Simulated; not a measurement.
# FeO2 (R-3m): single point with PBE

Aim: the single point of FeO2 with PBE.

All numbers are computed with an electronic-structure code; they aren't measurements. Logs are shortened: lines on timing, memory, paths and dates and some standing lists are left out, and cuts for length are marked.

### 1 The crystal as given

It takes space group R-3m (No. 166, trigonal). The conventional cell has a = 2.992 Å, b = 2.992 Å, c = 14.763 Å, α = 90.00°, β = 90.00°, γ = 120.00°. Fe (site symmetry -3m) is surrounded by 6 O at 1.98 Å. Around O (site symmetry 3m) lie 3 Fe at 1.98 Å.

The cell comes from a database or a generator and needn't be the stable form of this composition.

### 2 Single point, PBE, collinear spin, ferromagnetic start

The input, input.yaml:

```yaml
crystal:
  lattice:
    - [1.4958539147, 0.8636316603, 4.9211385085]
    - [-1.4958539147, 0.8636316603, 4.9211385085]
    - [0.0, -1.7272633207, 4.9211385085]
  atoms:
    - { symbol: Fe, position: [0.5, 0.5, 0.5], spin: 6.0 }
    - { symbol: O, position: [0.232084, 0.232084, 0.232084] }
    - { symbol: O, position: [0.767916, 0.767916, 0.767916] }
hamiltonian:
  xc: pbe
  pseudopotentials: { kind: paw }
magnetization:
  spin_polarized: true
  initial_magnetization: 6.0
  spin_locking: { lock_magnetization: hard }
kpoints:
  mp_grid: { grid: [9, 9, 9] }
scf:
  occupations: { method: fermi_dirac, width: 0.05 }
  lower_state_search: "off"
output:
  forces: true
  stress: true
  eigenvalues: true
```

Potentials or basis: built-in PAW.

The run is started by

```bash
$ dft run input.yaml --threads 2 --pin off --max-ram 5632MiB --backend cpu --events-out ev --progress --plain --runs-dir out
```

Standard output:

```text
Warning: output.stress: scf.convergence.dr2_threshold = 1e-7 eV (the SCF's general default) is looser than the 3e-10 eV advised for a printed stress (1e-10 eV for each atom of the cell: 3). What an SCF threshold leaves in a stress goes as its square root, and in the free energy as the threshold itself, and one threshold admits the most on a small cell: of the crystals measured, under no hybrid functional and no lock of the moments, on runs that ended without the residual-converged pass, on stresses that held no estimate of that error, the worst erred by over 100 MPa in a component at 1e-7 eV an atom and by under 5 at 1e-10. Set scf.convergence.dr2_threshold to 3e-10 eV or tighter. The threshold is an SCF's pass mark: one that does not reach it within its budget of iterations ends unconverged, or closes short of it on a stop that the run arms, and scf.convergence.dr2_threshold's page says what that costs each kind of run
Warning: RAYON_NUM_THREADS=2 ignored (pool sized by the plan → 2); use --threads N
basis.fft_grid_basis auto: the FFT boxes are laid along the combinations [[1, 0, -1], [0, 1, -1], [0, 0, 1]] of the cell's own vectors, 2.992, 2.992 and 5.215 Å long. The dense box has 20×20×36 points. Along the cell's own vectors, as sized, it would have 36×36×36, 3.24 times as many. Of the 12 symmetry operations that the crystal satisfies within crystal.symmetry.tolerance (time reversal apart; of a slab, those that keep its plane) the dense box along the cell's own vectors carries 12, and the one as laid loses 8 of those. basis.fft_grid_basis: typed keeps the cell's own vectors: state it where this run's energies or levels are differenced outside the engine with another run's, or held beside a run that keeps those vectors.
Engine: dft, aarch64-unknown-linux-gnu
Pseudopotentials: kind: paw
Pseudopotential: Fe, paw, valence charge 16, recommended cutoff 420 eV (normal), Fe.paw
Pseudopotential: O, paw, valence charge 6, recommended cutoff 420 eV (normal), O.paw
Functional definition: PBE
  parameter kappa = 0.804
  parameter beta = 0.06672455060314922
  exchange = pbe_x(kappa = kappa, mu = beta*pi^2/3)
  correlation = pbe_c(beta = beta)
Crystal: 3 atoms, lattice volume = 38.145 Å³
Basis set: ecut = 420 eV, 707 PW (Γ), FFT grids on a1−a3, a2−a3, a3, exchange–correlation on 40×40×72 points (8 copies of the dense FFT grid, shifted against one another)
Bands: 21, of which v1, the nominal top of the filled ones, is band 14 counted from 1 (13 counted from 0)
Symmetry: 12 space group operations
Space group: R-3m (ITA 166), of the structure as read, at distance tolerance 3.4e-5 Å
Magnetic group: BNS 166.97 (UNI 1327), of the structure as read, at distance tolerance 3.4e-5 Å
k-points: 85 of 729
Non-local potential: Fe, projectors of the file, l = 0: 3, l = 1: 2, l = 2: 3, l = 3: 1
Non-local potential: O, projectors of the file, l = 0: 2, l = 1: 2, l = 2: 1
PAW form: soft (Blöchl's): semilocal exchange-correlation on the pseudo side does not see the compensation charge
PAW one-centre angular grid: Fe, 590 points (default); XC on 64 Gauss nodes
PAW one-centre angular grid: O, 110 points (default); XC on 64 Gauss nodes
Initial density: superposition of atomic densities (chi_scale 0.1, normalization cell, long waves kept (reshape's long-wave potential 0.18 eV rms))
Starting moments: Σ|m| = 6 μB on 1 of 3 sites
Initial wavefunctions: pseudopotential atomic-orbital guess
Functional: x = pbe(κ = 0.804, μ = 0.2195149727645171), c = pbe(β = 0.06672455060314922)
SCF iter   1: F=—  HF=-5611.112481 eV  |F-HF|=—  |Δ(HF+E_count)|=         —  Δρ=2.30e-1 (↑7.33e-2 ↓2.30e-1)  dr2=1.09e1  dr2_m=7.66e0  M=6.000 μB ∫|m|=6.000 μB  β_m=0.30  ethr=3.10e-3  ⟨swp⟩=5.5  Hψ=15463  notcnv=0
preconditioner: auto → none  [metal: Δε(μ)=0.052 eV  Ē_g=13.005 eV  σ=0.050 eV  W_gap=0.25  n_scr=16 (ndim 8)  ℏωp=26.9 eV  f_vac=0.181  D(μ)=0.80/eV (n_scr^D=2)  sad-step TF]
SCF iter   2: F=—  HF=-5610.688741 eV  |F-HF|=—  |Δ(HF+E_count)|=   4.24e-1  Δρ=7.70e-2 (↑7.70e-2 ↓6.82e-2)  dr2=8.11e-1  dr2_m=1.68e0  M=6.000 μB ∫|m|=6.000 μB  β_m=0.36  ethr=3.10e-3  ⟨swp⟩=3.0  Hψ=8916  notcnv=0  defer=245
SCF iter   3: F=—  HF=-5611.259213 eV  |F-HF|=—  |Δ(HF+E_count)|=   5.70e-1  Δρ=9.04e-2 (↑2.87e-2 ↓9.04e-2)  dr2=1.87e0  dr2_m=1.20e0  M=6.000 μB ∫|m|=6.000 μB  β_m=0.39  ethr=2.89e-3  ⟨swp⟩=3.0  Hψ=6951  notcnv=0  defer=245
SCF iter   4: F=—  HF=-5611.276163 eV  |F-HF|=—  |Δ(HF+E_count)|=   1.70e-2  Δρ=7.42e-3 (↑7.42e-3 ↓6.90e-3)  dr2=1.99e-2  dr2_m=1.06e-2  M=6.000 μB ∫|m|=6.004 μB  β_m=0.48  ethr=2.89e-3  ⟨swp⟩=2.8  Hψ=6095  notcnv=0  defer=287
SCF iter   5: F=—  HF=-5611.299877 eV  |F-HF|=—  |Δ(HF+E_count)|=   2.37e-2  Δρ=8.65e-3 (↑3.10e-3 ↓8.65e-3)  dr2=2.90e-2  dr2_m=5.48e-3  M=6.000 μB ∫|m|=6.006 μB  β_m=0.48  ethr=7.12e-5  ⟨swp⟩=2.5  Hψ=7103  notcnv=0  defer=300
SCF iter   6: F=—  HF=-5611.303334 eV  |F-HF|=—  |Δ(HF+E_count)|=   3.46e-3  Δρ=1.45e-3 (↑8.35e-4 ↓1.45e-3)  dr2=1.51e-3  dr2_m=1.68e-4  M=6.000 μB ∫|m|=6.006 μB  β_m=0.74  ethr=7.12e-5  ⟨swp⟩=2.4  Hψ=5887  notcnv=0  defer=300
SCF iter   7: F=—  HF=-5611.303342 eV  |F-HF|=—  |Δ(HF+E_count)|=   8.68e-6  Δρ=1.03e-3 (↑1.73e-4 ↓1.03e-3)  dr2=4.55e-4  dr2_m=1.05e-4  M=6.000 μB ∫|m|=6.007 μB  β_m=0.69  ethr=5.41e-6  ⟨swp⟩=2.4  Hψ=4768  notcnv=0  defer=300
SCF iter   8: F=—  HF=-5611.303283 eV  |F-HF|=—  |Δ(HF+E_count)|=   5.90e-5  Δρ=3.48e-4 (↑6.22e-5 ↓3.48e-4)  dr2=4.90e-5  dr2_m=1.00e-5  M=6.000 μB ∫|m|=6.007 μB  β_m=0.77  ethr=1.62e-6  ⟨swp⟩=1.2  Hψ=3471  notcnv=0  defer=300
SCF iter   9: F=—  HF=-5611.303286 eV  |F-HF|=—  |Δ(HF+E_count)|=   2.09e-6  Δρ=1.49e-4 (↑2.81e-5 ↓1.49e-4)  dr2=1.05e-5  dr2_m=1.87e-6  M=6.000 μB ∫|m|=6.007 μB  β_m=0.72  ethr=1.75e-7  ⟨swp⟩=1.6  Hψ=3878  notcnv=0  defer=300
iter 10 met the thresholds in force, and the SCF goes on: an eigenvalue changes by 0.52 meV, over its tolerance of 0.50 meV (output.eigenvalues, Limitations)
SCF iter  10: F=-5611.303284 eV  HF=-5611.303284 eV  |F-HF|=7.50e-9  |Δ(HF+E_count)|=   1.55e-6  Δρ=1.10e-5 (↑5.13e-6 ↓1.10e-5)  dr2=1.81e-8  dr2_m=2.10e-8  M=6.000 μB ∫|m|=6.007 μB  β_m=0.84  ethr=3.57e-10  ⟨swp⟩=7.4  Hψ=19948  notcnv=0
iter 11 met the thresholds in force, and the SCF goes on: an eigenvalue changes by 0.94 meV, over its tolerance of 0.50 meV (output.eigenvalues, Limitations)
SCF iter  11: F=-5611.303284 eV  HF=-5611.303284 eV  |F-HF|=2.31e-8  |Δ(HF+E_count)|=   8.92e-9  Δρ=6.67e-6 (↑2.69e-6 ↓6.67e-6)  dr2=2.44e-8  dr2_m=2.35e-9  M=6.000 μB ∫|m|=6.007 μB  β_m=1.00  ethr=6.46e-11  ⟨swp⟩=2.0  Hψ=11321  notcnv=0
Mixer restart at iter 11: flushing history
SCF iter  12: F=-5611.303284 eV  HF=-5611.303284 eV  |F-HF|=4.16e-7  |Δ(HF+E_count)|=   7.36e-8  Δρ=2.49e-5 (↑1.04e-5 ↓2.49e-5)  dr2=4.19e-7  dr2_m=2.15e-8  M=6.000 μB ∫|m|=6.007 μB  β_m=1.00  ethr=6.46e-11  ⟨swp⟩=2.4  Hψ=5728  notcnv=0  κ⁻¹=1.0e0(r=1)
SCF iter  13: F=-5611.303284 eV  HF=-5611.303284 eV  |F-HF|=1.76e-9  |Δ(HF+E_count)|=   7.76e-8  Δρ=1.65e-6 (↑1.17e-6 ↓1.65e-6)  dr2=2.04e-9  dr2_m=1.28e-10  M=6.000 μB ∫|m|=6.007 μB  ethr=6.46e-11  ⟨swp⟩=2.2  Hψ=11227  notcnv=0
SCF 1 converged in 13 iterations: F = -5611.303284 eV  dr2 = 2.04e-9
SCF converged after 13 iterations
Stability checked in part: among states of this total moment the steps that led to this state did not find it unstable. No probe was made; neither looks for a lower state of another moment (fixed_total_moment; see scf.lower_state_search)
an eigenvalue changed by more than its tolerance at an iteration that met the thresholds in force, so the SCF went on 2 times, its first undamped step at iteration 11: the last check found none over its tolerance
Magnetization: 6.0000 μB (17.0000 up, 11.0000 down)
Absolute magnetization: 6.0071 μB (∫|ρ↑−ρ↓|, with the PAW one-centre terms)
Spin contamination: 0.0071 ħ² per cell (⟨S²⟩ above its minimum at these occupations)
Per-site moments (μB) at R_I (Å): [(3.777741987146321, 0.8163098722788308), (0.8334927738888693, 0.8163098722788312), (0.8334927738888694, 0.8163098722788308)]
Free energy (F): -5611.303284 eV
Harris-Foulkes:  -5611.303284 eV  (|F-HF|=1.76e-9)
Internal energy: -5611.295282 eV  (E = F + TS)
E sigma→0 (E₀):  -5611.299283 eV
Entropy (-TS):   -0.008002 eV (-2.667 meV/atom)
Fermi energy:    5.772364 (↑ 9.268303, ↓ 4.546652) eV
--- Per-component energies (eV) ---
  E_band       = -450.825709
  E_kinetic    = 684.083879
  E_local      = -4523.119661  (includes V_loc(G=0)·N_el)
  E_nonlocal   = 325.742907
  E_hartree    = 1883.059331
  E_xc         = -260.423632
  E_vxc        = -333.305724  (∫ρ·V_xc dr)
  E_paw        = -1683.754896  (= ΣΔE_a)
  E_vpaw       = -370.351571  (= ΣTr[D̂ρ^β])
  E_aug_tail   = 0.005804  (compensation charges beyond the density's cutoff)
  E_ewald      = -2036.889013
  E_smearing   = -0.008002  (= −TS)
  E_closure    = -0.000000  (closes the sum)
  Σ components = -5611.303284   (vs F -5611.303284, Δ=0.00e0)
--- Forces (eV/Å), atoms counted from 1 ---
  atom   1  Fe     0.00000000     0.00000000    -0.00000000
  atom   2  O      0.00000000    -0.00000000     0.77334294
  atom   3  O      0.00000000     0.00000000    -0.77334294
  max |Σ_I F_I| component: 4.63e-18 eV/Å
--- Stress (GPa, compression-positive) ---
       19.875948       0.000000       0.000000
        0.000000      19.875948       0.000000
        0.000000       0.000000       6.488422
  P = ⅓ Tr σ = 15.4134 GPa (154.134 kbar)
--- Band table (eV; the first three rows and the last of 170) ---
  k-point 0 ↑: bands = ["-83.9137", "-49.9461", "-49.8873", "-49.8873", "-13.7053", "-11.9041", "-0.4319", "-0.0843", "-0.0843", "2.7312", "2.7312", "3.6961", "3.8647", "3.8647", "4.2549", "6.9836", "6.9836", "11.3763", "14.8664", "18.0757", "23.0933"]
  k-point 1 ↑: bands = ["-83.9131", "-49.9452", "-49.8937", "-49.8888", "-13.5862", "-11.9277", "-0.2872", "-0.1032", "0.0110", "2.3627", "2.5073", "3.5836", "3.8583", "4.0086", "4.3497", "6.6583", "6.9041", "11.9091", "15.3585", "18.1405", "22.0171"]
  k-point 2 ↑: bands = ["-83.9116", "-49.9429", "-49.9099", "-49.8927", "-13.2662", "-11.9940", "-0.1859", "0.1725", "0.2503", "1.4813", "2.1740", "3.3866", "3.9752", "4.0792", "4.2887", "6.0375", "6.7770", "13.2052", "16.4625", "18.3288", "20.3291"]
  k-point 84 ↓: bands = ["-79.1054", "-45.2536", "-45.2059", "-45.1994", "-12.1431", "-10.5117", "1.8990", "2.1842", "2.2550", "4.5123", "4.8432", "4.9431", "7.1315", "7.2221", "8.2222", "9.8324", "10.1053", "14.7224", "15.0488", "19.0937", "23.3609"]
```

Wall time 7.4 s (2 threads of Arm Neoverse V1, shared host); peak memory 0.37 GiB.

Results:

```yaml
Free_energy: -5611.3033 eV
Pressure: 15.4 GPa
Largest_force: 0.773 eV/Å
Net_moment: 6.00 μB per cell
Absolute_moment: 6.01 μB per cell
Site_moments: Fe +3.78; O +0.83 μB
```

Forces in eV/Å, atoms in the order of the input:
```
Fe   0.000  0.000  0.000
O    0.000  0.000  0.773
O    0.000  0.000 -0.773
```

Stress tensor (GPa, compression positive):
```
19.88  0.00  0.00
 0.00 19.88  0.00
 0.00  0.00  6.49
```

Caveat: the pressure holds a Pulay correction of +0.7 GPa for the finite cutoff; the total moment is fixed, so each spin has its own Fermi level; a cell with one magnetic atom can't hold antiferromagnetic order, which such compounds often take; the thresholds are loose for stress.
